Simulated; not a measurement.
NbIr: band structure with PBE

NbIr:

```
CELL_PARAMETERS angstrom
2.85035 0.00000 0.00000
0.00000 2.85035 0.00000
0.00000 0.00000 3.86100
ATOMIC_POSITIONS crystal
Ir 0.00000 0.00000 0.00000
Nb 0.50000 0.50000 0.50000
```

| Quantity | Value |
| --- | --- |
| Program | unnamed code |
| Task | band structure |
| Functional | PBE |
| Potentials or basis | PseudoDojo standard (PBE files) |
| Cutoff | 1116 eV |
| Density cutoff | 4463 eV |
| k mesh | 9 × 9 × 7 |
| Occupations | fermi-dirac, width 0.05 eV |
| Spin | no spin polarisation |
| Path | [["G", "X", "M", "G", "Z", "R", "A", "Z"], ["X", "R"], ["M", "A"]] |
| Points for each segment of the path | 14 |

```yaml
Pressure: 6.2 GPa
Band_gap_on_the_k_mesh: none (metal or under the smearing width)
```

Stress tensor (GPa, compression positive):
```
5.39 0.00 0.00
0.00 5.39 0.00
0.00 0.00 7.72
```

Levels at the corners of the path, in eV from the Fermi level:
```tsv
point	band 12	band 13	band 14	band 15	band 16	band 17	band 18	band 19
Γ	-2.24	-2.24	-0.93	-0.26	1.53	3.85	4.46	4.51
X	-3.23	-1.81	-1.77	-1.55	-1.01	1.18	2.69	2.78
M	-5.30	1.42	2.09	2.91	2.91	4.30	4.32	4.32
Γ	-2.24	-2.24	-0.93	-0.26	1.53	3.85	4.46	4.51
Z	-2.48	-1.96	-1.32	-1.32	-0.03	0.98	1.80	1.80
R	-2.57	-2.34	-0.43	0.52	1.28	1.67	3.58	4.39
A	-3.43	-2.12	-2.12	-1.29	1.43	2.53	5.97	6.72
Z	-2.48	-1.96	-1.32	-1.32	-0.03	0.98	1.80	1.80
X	-3.23	-1.81	-1.77	-1.55	-1.01	1.18	2.69	2.78
R	-2.57	-2.34	-0.43	0.52	1.28	1.67	3.58	4.39
M	-5.30	1.42	2.09	2.91	2.91	4.30	4.32	4.32
A	-3.43	-2.12	-2.12	-1.29	1.43	2.53	5.97	6.72
```

Wall time 8.7 s on 2 threads of Arm Neoverse V1, with other jobs on the host, peak memory 0.45 GiB.

Caveat: spin-orbit coupling is left out, which moves the levels of the heavy elements.
